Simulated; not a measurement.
SCF questions for TiO$_{2}$

We look at TiO$_{2}$: a measured crystal structure (space group I4_1/amd), with 6 atoms per cell. Source: COD entry 5000223, which need not be the ambient phase.

```yaml
crystal:
  lattice:
    - [-1.89460, 1.89460, 4.76850]
    - [1.89460, -1.89460, 4.76850]
    - [1.89460, 1.89460, -4.76850]
  atoms:
    - { symbol: Ti, position: [0.00000, 0.00000, 0.00000] }
    - { symbol: Ti, position: [0.75000, 0.25000, 0.50000] }
    - { symbol: O, position: [0.20790, 0.20790, 0.00000] }
    - { symbol: O, position: [0.95790, 0.45790, 0.50000] }
    - { symbol: O, position: [0.54210, 0.04210, 0.50000] }
    - { symbol: O, position: [0.79210, 0.79210, 0.00000] }
```

Atoms are numbered from 1 in the order listed.

All numbers below come from DFT, r2SCAN, PAW, plane waves, scalar-relativistic in a development build ahead of 0.2.0.

```json
{
  "Plane-wave cutoff": "500 eV",
  "k-point mesh": "5×5×7 (Γ-centred)",
  "Occupations": "Fermi–Dirac smearing, 0.1 eV",
  "Spin": "collinear, starting moments Ti1 1.00, Ti2 1.00 μB"
}
```

The starting density is a sum of atomic densities. β is the mixing step of the charge; the magnetisation has a step of its own, which the program sets unless it is named.

Gaps of semilocal functionals run low against measured ones. Only one magnetic start was run, with no search, so the state need not be the lowest.

The mesh has less symmetry than the lattice, which lowers the symmetry of the run.

Default run: converged in 17 iterations, non-magnetic, a gap of 2.50 eV on the k-mesh. The search for lower states is off, and runs that name a mixer don't switch to direct minimisation.

(1) Change to linear mixing, β 0.9, no preconditioner (limit 70 iterations). Does it converge, and to what?

(2) Outcome with Broyden, β 0.7, history 2, no preconditioner (limit 70 iterations)?

(3) Outcome with Broyden, β 0.4, magnetisation mixing 0.4 (limit 70 iterations)?

(4) Change to linear mixing, β 1.0, Kerker (limit 70 iterations). Does it converge, and to what?

(5) Rank these settings by the iterations they needed, fewest first.
A. default SCF settings
B. Broyden, β 0.7, history 2, no preconditioner
C. MSR1 mixing, preconditioner none
D. Broyden, β 0.4, magnetisation mixing 0.4

Results:

(1) Cut off at the time limit after 61 iterations. The run falls into a cycle of 2 steps and the residual stays around 7e+03 eV: the energy estimate swings by 1100 eV, as each step overshoots and the next one undoes it.

(2) Converged in 16 iterations: the same free energy.

(3) Converged in 14 iterations: the same free energy.

(4) Not converged after 70 iterations. The run falls into a cycle of 2 steps and the residual stays around 5e+02 eV: the energy estimate swings by 160 eV, as each step overshoots and the next one undoes it.

(5) D (14), C (15), B (16), A (17).

Timing: 6 timed runs behind this (inputs of 6 atoms; 2 unconverged or failed) lasted 37 s to 12 min of wall time each (median 42 s), on 2 threads of Arm Neoverse V1. Launch command: `dft run input.yaml --threads 2 --pin off --max-ram 5120MiB --backend cpu --events-out ev --progress --plain --runs-dir out`. The hosts were shared with other jobs.
